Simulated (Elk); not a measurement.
**RbAu under changes of volume**

One of the cells (34.410 Å³/atom); the others are scaled copies at fixed shape and fractional positions:

```
Au Rb
1.0
     4.09800    0.00000    0.00000
     0.00000    4.09800    0.00000
     0.00000    0.00000    4.09800
Au Rb
1 1
Cartesian
  0.0000 0.0000 0.0000
  2.0490 2.0490 2.0490
```

| Property | Result |
| --- | --- |
| Program | Elk 11.2.3 (patched build) |
| Functional | PBEsol |
| Potentials or basis | APW+lo converged |
| rgkmax | 10 |
| k mesh | 7 × 7 × 7 |
| Occupations | fermi-dirac, width 0.05 eV |
| Spin | no spin polarisation |

```tsv
volume (Å³/atom)	energy over the lowest point (meV/atom)	gap on the mesh (eV)
32.345	0.00	1.01
33.034	0.34	1.03
33.722	2.05	1.04
34.410	4.92	1.05
35.098	8.84	1.07
35.786	13.69	1.08
36.475	?	?
```

Question: What does the run at 36.475 Å³/atom give?

Answer: Energy over the lowest point 19.35 meV/atom; gap on the mesh 1.10 eV.

Worked out: A Birch-Murnaghan fit of order 3 (a polynomial in V^(-2/3)) to the other rows has its minimum at 32.52 Å³/atom with B0 = V·E''(V) = 16.2 GPa and B' = 4.9. It gives 19.35 meV/atom at 36.475 Å³/atom, against the run's 19.35. A straight line through the other rows of the gap, of slope 0.678 eV per unit of ln V, extrapolates to 1.09 eV, against the run's 1.10.

Energies are extrapolated to zero smearing.

Caveats: spin-orbit coupling is left out, which moves the levels of the heavy elements; an odd mesh through Γ misses points on the zone boundary, where band edges often lie.

Timing: 7 timed runs behind this (PBEsol equation of state; inputs of 2 atoms) took 61 to 68 s of wall time each (median 64 s), on 2 threads of Arm Neoverse N1. Launch command: `OMP_NUM_THREADS=2 elk`. The hosts were shared, so the times are rough.
